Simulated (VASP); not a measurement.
# GaAs (P6_3mc) in VASP: a series of runs

Aim: see how the results for GaAs move with the level of theory and the settings. Levels: PBE, BLYP+D3, BLYP+D3(BJ), BLYP+D4. Tasks: single point, relaxation of cell and atoms.

Program: VASP 6.6.1. These are calculated values, not measurements. Logs are shortened: lines on timing, memory, paths and dates and some standing lists are left out, and cuts for length are marked.

### 1 Starting point

Symmetry: P6_3mc, No. 186, hexagonal system. Conventional cell: a = 3.994 Å, b = 3.994 Å, c = 6.586 Å, α = 90.00°, β = 90.00°, γ = 120.00°. As (site symmetry 3m) has 4 Ga at 2.45 to 2.46 Å as nearest neighbours. Around Ga (site symmetry 3m) lie 4 As at 2.45 to 2.46 Å.

Measurements of this composition are mostly on another form, of space group No. 216.

### 2 Single point, PBE

Input file INCAR:

```
SYSTEM = GaAs
ALGO = Fast
EDIFF = 1E-6
ENCUT = 520
GGA = PE
ISIF = 2
ISMEAR = 0
LASPH = .TRUE.
LCHARG = .FALSE.
LREAL = .FALSE.
LWAVE = .FALSE.
NBANDS = 26
NELM = 60
PREC = Accurate
SIGMA = 0.028000000000000004
```

Input file KPOINTS:

```
k-points
0
G
  8 8 4
  0 0 0
```

Input file POSCAR:

```
GaAs
1.0
    3.9935904432      0.0000000000      0.0000000000
   -1.9967952216      3.4585507761      0.0000000000
    0.0000000000      0.0000000000      6.5861091900
As Ga
2 2
Direct
    0.6666666667      0.3333333333      0.8740159000
    0.3333333333      0.6666666667      0.3740159000
    0.6666666667      0.3333333333      0.4999841000
    0.3333333333      0.6666666667      0.9999841000
```

Potentials or basis: VASP PAW PBE potentials, release 64 (As, Ga_d).

On the command line:

```sh
> cat potpaw_PBE.64/As/POTCAR potpaw_PBE.64/Ga_d/POTCAR > POTCAR
> mpirun -np 1 vasp_std > vasp.out
```

OUTCAR:

```text
SYSTEM = GaAs
   EDIFF = 1E-6
   ENCUT = 520
   GGA = PE
   ISIF = 2
   ISMEAR = 0
   LASPH = .TRUE.
   LREAL = .FALSE.
   NELM = 60
   PREC = Accurate

 ion  position               nearest neighbor table
   1  0.667  0.333  0.874-   4 2.45   4 2.45   4 2.45   3 2.46
   2  0.333  0.667  0.374-   3 2.45   3 2.45   3 2.45   4 2.46
   3  0.667  0.333  0.500-   2 2.45   2 2.45   2 2.45   1 2.46
   4  0.333  0.667  1.000-   1 2.45   1 2.45   1 2.45   2 2.46

  LATTYP: Found a hexagonal cell.
 ALAT       =     3.9935904432
 C/A-ratio  =     1.6491699096

  Lattice vectors:

 A1 = (   3.9935904432,   0.0000000000,   0.0000000000)
 A2 = (  -1.9967952216,   3.4585507761,   0.0000000000)
 A3 = (   0.0000000000,   0.0000000000,   6.5861091900)

Analysis of symmetry for initial positions (statically):
=====================================================================
 Subroutine PRICEL returns:
 Original cell was already a primitive cell.

 Routine SETGRP: Setting up the symmetry group for a
 hexagonal supercell.

 Subroutine GETGRP returns: Found 12 space group operations
 (whereof  6 operations were pure point group operations)
 out of a pool of 24 trial point group operations.

The static configuration has the point symmetry C_3v.
 The point group associated with its full space group is C_6v.

Analysis of symmetry for dynamics (positions and initial velocities):
=====================================================================
 Subroutine PRICEL returns:
 Original cell was already a primitive cell.

 Routine SETGRP: Setting up the symmetry group for a
 hexagonal supercell.

 Subroutine GETGRP returns: Found 12 space group operations
 (whereof  6 operations were pure point group operations)
 out of a pool of 24 trial point group operations.

The dynamic configuration has the point symmetry C_3v.
 The point group associated with its full space group is C_6v.

 Subroutine INISYM returns: Found 12 space group operations
 (whereof  6 operations are pure point group operations),
 and found     1 'primitive' translations

----------------------------------------------------------------------------------------

                                     Primitive cell

  volume of cell :      90.9676

  direct lattice vectors                    reciprocal lattice vectors
     3.993590443  0.000000000  0.000000000     0.250401240  0.144569223  0.000000000
    -1.996795222  3.458550776  0.000000000     0.000000000  0.289138447  0.000000000
     0.000000000  0.000000000  6.586109190     0.000000000  0.000000000  0.151834713

  length of vectors
     3.993590443  3.993590443  6.586109190     0.289138447  0.289138447  0.151834713

  position of ions in fractional coordinates (direct lattice)
     0.666666667  0.333333333  0.874015900
     0.333333333  0.666666667  0.374015900
     0.666666667  0.333333333  0.499984100
     0.333333333  0.666666667  0.999984100

  ion indices of the primitive-cell ions
   primitive index   ion index
                 1           1
                 2           2
                 3           3
                 4           4

----------------------------------------------------------------------------------------

 KPOINTS: k-points

Automatic generation of k-mesh.
 Grid dimensions read from file:
 generate k-points for:    8    8    4

 Generating k-lattice:

  Cartesian coordinates                     Fractional coordinates (reciprocal lattice)
     0.031300155  0.018071153  0.000000000     0.125000000  0.000000000  0.000000000
     0.000000000  0.036142306  0.000000000     0.000000000  0.125000000  0.000000000
     0.000000000  0.000000000  0.037958678     0.000000000  0.000000000  0.250000000

  Length of vectors
     0.036142306  0.036142306  0.037958678

  Shift w.r.t. Gamma in fractional coordinates (k-lattice)
     0.000000000  0.000000000  0.000000000

 Subroutine IBZKPT returns following result:
 ===========================================

 Found     30 irreducible k-points:

 Following reciprocal coordinates:
            Coordinates               Weight
  0.000000  0.000000  0.000000      1.000000
  0.125000  0.000000  0.000000      6.000000
  0.250000  0.000000  0.000000      6.000000
  0.375000  0.000000  0.000000      6.000000
  0.500000  0.000000  0.000000      3.000000
  0.125000  0.125000  0.000000      6.000000
[... 16 lines left out ...]
  0.250000  0.000000  0.500000      6.000000
  0.375000  0.000000  0.500000      6.000000
 [... further k-points ...]
   k-points           NKPTS =     30   k-points in BZ     NKDIM =     30   number of bands    NBANDS=     26
   number of dos      NEDOS =    301   number of ions     NIONS =      4
   total plane-waves  NPLWV =  45000
   dimension x,y,z NGX =    30 NGY =   30 NGZ =   50
   dimension x,y,z NGXF=    60 NGYF=   60 NGZF=  100
   ions per type =               2   2
   NGX,Y,Z   is equivalent  to a cutoff of  12.49, 12.49, 12.62 a.u.
   NGXF,Y,Z  is equivalent  to a cutoff of  24.98, 24.98, 25.24 a.u.
 SYSTEM =  GaAs
   PREC   = accura    normal or accurate (medium, high low for compatibility)
   ISTART =      0    job   : 0-new  1-cont  2-samecut
   ICHARG =      2    charge: 1-file 2-atom 10-const
   ISPIN  =      1    spin polarized calculation?
   LNONCOLLINEAR =      F non collinear calculations
   LSORBIT =      F    spin-orbit coupling
   LASPH  =      T    aspherical Exc in radial PAW
   ENCUT  =  520.0 eV  38.22 Ry    6.18 a.u.   7.43  7.43 12.25*2*pi/ulx,y,z
   NELM   =     60;   NELMIN=  2; NELMDL= -5     # of ELM steps
   EDIFF  = 0.1E-05   stopping-criterion for ELM
   LREAL  =      F    real-space projection
   EDIFFG = 0.1E-04   stopping-criterion for IOM
   NSW    =      0    number of steps for IOM
   IBRION =     -1    ionic relax: 0-MD 1-quasi-New 2-CG
   NFREE  =      0    steps in history (QN), initial steepest desc. (CG)
   ISIF   =      2    stress and relaxation
   ISYM   =      2    0-nonsym 1-usesym 2-fastsym
   POTIM  = 0.5000    time-step for ionic-motion
   TEBEG  =    0.0;   TEEND  =   0.0 temperature during run
   PSTRESS=    0.0 pullay stress
   NELECT =      36.0000    total number of electrons
   NUPDOWN=      -1.0000    fix difference up-down
   EMIN   =  10.00;   EMAX   =-10.00  energy-range for DOS
   EFERMI =   0.00;   METHOD = LEGACY
   ISMEAR =     0;   SIGMA  =   0.03  broadening in eV -4-tet -1-fermi 0-gaus
   EFERMI_NEDOS =   21; number of points for ismear=-14 and -15
   IALGO  =     68    algorithm
   IMIX   =      4    mixing-type and parameters
     AMIX     =   0.40;   BMIX     =  1.00
     AMIX_MAG =   1.60;   BMIX_MAG =  1.00
  volume/ion in A,a.u.               =      22.74       153.47
  Fermi-wavevector in a.u.,A,eV,Ry     =   1.201933  2.271323 19.655549  1.444642
  Thomas-Fermi vector in A             =   2.337728
   LORBIT       =      0    0 simple, 1 ext, 2 COOP (PROOUT), +10 PAW based schemes
   GGA     = PE    functional components
   LHFCALC =     F    Hartree Fock is set to
   AEXX    =    0.0000 exact exchange contribution
   IVDW    =     0    specifies the selected vdW correction
   LEPSILON=     F    determine dielectric tensor
   LRPA    =     F    only Hartree local field effects (RPA)
 non-spin polarized calculation
 RMM-DIIS sequential band-by-band and
 Gauss-broadening in eV      SIGMA  =   0.03
  energy-cutoff  :      520.00
  volume of cell :       90.97
 maximum number of plane-waves:      2475
 NGX is ok and might be reduce to    30
   NGX = 15   NGY = 15   NGZ = 25

 number of electron      35.9999964 magnetization

 Free energy of the ion-electron system (eV)
  ---------------------------------------------------
  ext. energy  EPLUGINS =         0.00000000
  ---------------------------------------------------
  free energy    TOTEN  =       -16.46448275 eV

  energy without entropy =      -16.46448275  energy(sigma->0) =      -16.46448275

 E-fermi :   4.1128     XC(G=0):  -9.5524

 val. band max:        3.9663979174   @ k =   0.0000   0.0000   0.0000
 cond. band min:       4.4394814307   @ k =   0.0000   0.0000   0.0000
 fundamental gap:      0.4730835133
 Fermi energy:         4.1127505978

 k-point     1 :       0.0000    0.0000    0.0000
  band No.  band energies     occupation
      1     -11.0097      2.00000
      2     -10.9329      2.00000
      3     -10.9297      2.00000
      4     -10.9297      2.00000
      5     -10.9174      2.00000
      6     -10.9174      2.00000
[... 18 lines left out ...]
     25       9.3466      0.00000
     26      11.9418      0.00000

 k-point     2 :       0.1250    0.0000    0.0000
  band No.  band energies     occupation
      1     -11.0144      2.00000
      2     -10.9434      2.00000
      3     -10.9293      2.00000
      4     -10.9263      2.00000
      5     -10.9131      2.00000
      6     -10.9130      2.00000
[... 18 lines left out ...]
     25       9.9556      0.00000
     26      10.8120      0.00000

 k-point     3 :       0.2500    0.0000    0.0000
  band No.  band energies     occupation
      1     -11.0255      2.00000
      2     -10.9733      2.00000
      3     -10.9219      2.00000
      4     -10.9191      2.00000
      5     -10.9029      2.00000
      6     -10.9024      2.00000
[... 18 lines left out ...]
     25      10.7765      0.00000
     26      11.4329      0.00000

 k-point     4 :       0.3750    0.0000    0.0000
  band No.  band energies     occupation
      1     -11.0357      2.00000
      2     -11.0013      2.00000
      3     -10.9155      2.00000
      4     -10.9139      2.00000
      5     -10.8935      2.00000
      6     -10.8917      2.00000
[... 18 lines left out ...]
     25      11.5791      0.00000
     26      12.3139      0.00000

 k-point     5 :       0.5000    0.0000    0.0000
  band No.  band energies     occupation
      1     -11.0392      2.00000
      2     -11.0129      2.00000
      3     -10.9131      2.00000
      4     -10.9124      2.00000
      5     -10.8900      2.00000
      6     -10.8871      2.00000
[... 18 lines left out ...]
     25      11.9530      0.00000
     26      12.8397      0.00000

 k-point     6 :       0.1250    0.1250    0.0000
  band No.  band energies     occupation
      1     -11.0219      2.00000
      2     -10.9645      2.00000
      3     -10.9236      2.00000
      4     -10.9215      2.00000
      5     -10.9062      2.00000
      6     -10.9058      2.00000
[... 427 lines left out ...]
 k-point    21 :       0.0000    0.0000    0.5000
  band No.  band energies     occupation
      1     -10.9732      2.00000
      2     -10.9732      2.00000
      3     -10.9243      2.00000
      4     -10.9243      2.00000
      5     -10.9243      2.00000
      6     -10.9243      2.00000
[... 18 lines left out ...]
     25       9.7472      0.00000
     26       9.7481      0.00000

 k-point    22 :       0.1250    0.0000    0.5000
  band No.  band energies     occupation
      1     -10.9813      2.00000
      2     -10.9813      2.00000
      3     -10.9202      2.00000
      4     -10.9202      2.00000
      5     -10.9202      2.00000
      6     -10.9202      2.00000
[... 18 lines left out ...]
     25       9.7119      0.00000
     26       9.7119      0.00000

 k-point    23 :       0.2500    0.0000    0.5000
  band No.  band energies     occupation
      1     -10.9998      2.00000
      2     -10.9998      2.00000
      3     -10.9123      2.00000
      4     -10.9123      2.00000
      5     -10.9109      2.00000
      6     -10.9109      2.00000
[... 18 lines left out ...]
     25      10.1616      0.00000
     26      10.1617      0.00000

 k-point    24 :       0.3750    0.0000    0.5000
  band No.  band energies     occupation
      1     -11.0173      2.00000
      2     -11.0173      2.00000
      3     -10.9068      2.00000
      4     -10.9068      2.00000
      5     -10.9030      2.00000
      6     -10.9030      2.00000
[... 18 lines left out ...]
     25      11.8124      0.00000
     26      11.8189      0.00000

 [... further k-points ...]

------------------------ aborting loop because EDIFF is reached ----------------------------------------

  FORCE on cell =-STRESS in cart. coord.  units (eV):
  Direction    XX          YY          ZZ          XY          YZ          ZX
  --------------------------------------------------------------------------------------
  -------------------------------------------------------------------------------------
  Total        1.6927737      1.6927737      1.6294570      0.0000000      0.0000000      0.0000000
  in kB       29.8141809     29.8141809     28.6990072      0.0000000      0.0000000      0.0000000
  external PRESSURE =      29.4424563 kB  Pullay stress =       0.0000000 kB

 VOLUME and BASIS-vectors are now :
 -----------------------------------------------------------------------------
  energy-cutoff  :      520.00
  volume of cell :       90.97
      direct lattice vectors                 reciprocal lattice vectors
     3.993590443  0.000000000  0.000000000     0.250401240  0.144569223  0.000000000
    -1.996795222  3.458550776  0.000000000     0.000000000  0.289138447  0.000000000
     0.000000000  0.000000000  6.586109190     0.000000000  0.000000000  0.151834713

 POSITION                                       TOTAL-FORCE (eV/Angst)
 -----------------------------------------------------------------------------------
      1.99680      1.15285      5.75636         0.000000     -0.000000     -0.014721
     -0.00000      2.30570      2.46331        -0.000000     -0.000000     -0.014721
      1.99680      1.15285      3.29295        -0.000000     -0.000000      0.014721
     -0.00000      2.30570      6.58600         0.000000      0.000000      0.014721
 -----------------------------------------------------------------------------------
    total drift:                               -0.000000     -0.000000      0.000284

  FREE ENERGIE OF THE ION-ELECTRON SYSTEM (eV)
  ---------------------------------------------------
  free  energy   TOTEN  =       -16.4644827525 eV

  energy  without entropy=      -16.4644827525  energy(sigma->0) =      -16.46448275
```

It took 60 s on 1 thread of Intel Xeon Platinum 8488C (Sapphire Rapids), shared host; peak memory 0.23 GiB.

What came out:

```yaml
Free_energy: -16.4645 eV
Pressure: 2.9 GPa
Largest_force: 0.015 eV/Å
Band_gap_on_the_k_mesh: 0.47 eV, direct
```

Forces on the atoms (eV/Å):
```
As   0.000  0.000 -0.015
As   0.000  0.000 -0.015
Ga   0.000  0.000  0.015
Ga   0.000  0.000  0.015
```

Stress tensor (GPa, compression positive):
```
2.98 0.00 0.00
0.00 2.98 0.00
0.00 0.00 2.87
```

Levels at points of the mesh, in eV from the valence-band top:
```tsv
k point	band 16	band 17	band 18	band 19	band 20	band 21
(0.00, 0.00, 0.00)	-0.18	0.00	0.00	0.47	0.71	3.48
(0.50, 0.00, 0.00)	-2.72	-2.42	-1.22	1.32	2.29	3.79
(0.00, 0.00, 0.50)	-0.71	-0.71	-0.71	1.43	1.43	4.29
(0.50, 0.00, 0.50)	-2.21	-2.09	-2.09	1.28	1.28	2.91
```

(Part 1 of 3 ends here.)
